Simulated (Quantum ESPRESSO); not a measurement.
**MoPt: zone-centre phonons under several settings**

```
CELL_PARAMETERS angstrom
2.82147 0.00000 0.00000
-1.41074 2.44347 0.00000
0.00000 0.00000 4.52709
ATOMIC_POSITIONS crystal
Pt 0.33333 0.66667 0.50000
Mo 0.66667 0.33333 0.00000
```

The cell comes from a database or a generator and needn't be the stable form of this composition.

All runs used Quantum ESPRESSO 7.5; potentials GBRV 1.5 PBE; k mesh 9 × 9 × 5; no spin polarisation; cutoff 612 eV; occupations cold, width 0.2 eV.

```tsv
level	geometry	volume (Å³/atom)	pressure (GPa)	lowest optical mode without the field (cm⁻¹)	highest optical mode without the field (cm⁻¹)
PBE	relaxed at 0 GPa	15.44	0.0	151	207
PBE	relaxed at 5 GPa	15.17	4.9	155	217
PBE	relaxed at 10 GPa	14.93	9.9	158	226
PBE	relaxed at 20 GPa	?	19.8	?	?
PBE	relaxed at 40 GPa	13.79	39.7	174	274
```

Question: What stands in the row left open?

Answer: Volume 14.49 Å³/atom; lowest optical mode without the field 164 cm⁻¹; highest optical mode without the field 244 cm⁻¹.

Caveats: the mesh is thin for the phonons of a metal; the cell is more than 3 GPa from zero pressure, which shifts response properties (some runs).

For the row left open. Caveat: the mesh is thin for the phonons of a metal; the cell is more than 3 GPa from zero pressure, which shifts response properties.

Run times: 5 timed runs behind this (PBE phonon) took 4.9 to 5.5 min of wall time each (median 5.3 min), on one thread of Arm Neoverse V2. The hosts were shared with other jobs.
